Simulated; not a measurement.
# NiTe: a line through a two-coordinate scan

One table from this session's results is given with a row withheld; the runs are named, their logs left out.

Method: DFT LDA, scalar-relativistic, plane waves, PAW.

15 further runs of the same task are left out: 15 set aside as unsound or not needed.

## The structure to begin with

It takes space group P6_3/mmc (No. 194, hexagonal). Conventional cell: a = 3.937 Å, b = 3.937 Å, c = 5.131 Å, α = 90.00°, β = 90.00°, γ = 120.00°. Ni (site symmetry -3m) has 2 Ni at 2.57 Å and 6 Te at 2.61 Å as nearest neighbours. Around Te (site symmetry -6m2) lie 6 Ni at 2.61 Å.

Structure file:

```
CELL_PARAMETERS angstrom
3.93697 0.00000 0.00000
-1.96848 3.40952 0.00000
0.00000 0.00000 5.13130
ATOMIC_POSITIONS crystal
Ni 0.00000 0.00000 0.00000
Ni 0.00000 0.00000 0.50000
Te 0.33333 0.66667 0.25000
Te 0.66667 0.33333 0.75000
```

This cell was relaxed beforehand with the same method: volume 17.22 Å³/atom, gap on the mesh none (metal).

## What is varied

The energy is mapped over volume and the cell's shape.

- volume per atom: 7 values from 15.84 to 18.60 Å³
- c/a of the conventional cell: 7 values from 1.155 to 1.470

Nothing else is relaxed (symmetry fixes all fractional coordinates). Energies count from the relaxed crystal. Points are written as (first, second).

Set-up of the first run:

input.yaml reads:

```yaml
crystal:
  lattice:
    - [4.0616534618, 0.0, 0.0]
    - [-2.0308267309, 3.5174950792, 0.0]
    - [0.0, 0.0, 4.6924282444]
  atoms:
    - { symbol: Ni, position: [0.0, 0.0, 0.0] }
    - { symbol: Ni, position: [0.0, 0.0, 0.5] }
    - { symbol: Te, position: [0.3333333333, 0.6666666667, 0.25] }
    - { symbol: Te, position: [0.6666666667, 0.3333333333, 0.75] }
basis:
  ecutwfc: 520.0
kpoints:
  mp_grid: { grid: [15, 15, 10] }
hamiltonian:
  xc: lda
  pseudopotentials: { kind: paw }
scf:
  occupations: { method: gaussian, width: 0.15 }
output:
  forces: true
  stress: true
  eigenvalues: true
```

Run with:

```sh
$ dft run input.yaml --threads 4 --pin off --max-ram 8192MiB --backend cpu --events-out ev --progress --plain --runs-dir out
```

Among the steps run: The run at (16.76 Å³, 1.155); Grid point (17.22 Å³, 1.155); Grid point (17.68 Å³, 1.155); The run at (18.14 Å³, 1.155); Grid point (18.60 Å³, 1.155).

One table of the session follows, with a row left open; its other results are not shown here.

| volume per atom (Å³) | energy (meV/atom) | slope (meV/atom per Å³) | pressure (GPa) |
| --- | --- | --- | --- |
| 15.84 | 117 | −85 | 13.7 |
| 16.30 | 85 | −54 | 8.6 |
| 16.76 | 67 | −26 | 4.2 |
| 17.22 | 60 | −3 | 0.5 |
| 17.68 | 63 | 17 | −2.7 |
| 18.14 | ? | ? | ? |
| 18.60 | 94 | 49 | −7.8 |

Q: Estimate the row for volume per atom (Å³) = 18.14 from the others.

Worked estimate for «energy (meV/atom)». A straight line through the neighbours (17.68, 63) and (18.60, 94) gives 63 + (94 − 63) × (18.14 − 17.68) / (18.60 − 17.68) = 78; a parabola fitted to 3 rows on both sides gives 74.

The run gave: energy (meV/atom): 75; slope (meV/atom per Å³): 34; pressure (GPa): −5.4. In «energy (meV/atom)» the line misses by +3 and the parabola by -1.

Energies count from the relaxed crystal. Rows without a step come from runs not printed here or follow by symmetry. Slopes come from the forces (and the stress, where the cell changes), not from differences of energies.

Caveats from the session: This is one cut through a surface in two coordinates; the map's lowest point lies off it. The runs treat Te without spin-orbit coupling. Spin polarisation is off in the runs that give these values; a magnetic solution could lie lower.

Cost: 7 timed runs behind this (inputs of 4 atoms) needed 16 s to 18 min of wall time each (median 28 s), on 4 threads of Arm Neoverse N1. Of these: LDA single point (5 runs), 16 to 32 s each; LDA cell relaxation, 69 s. The times give a sense of scale, and aren't a controlled comparison. The hosts were shared with other jobs. The program was a development build.
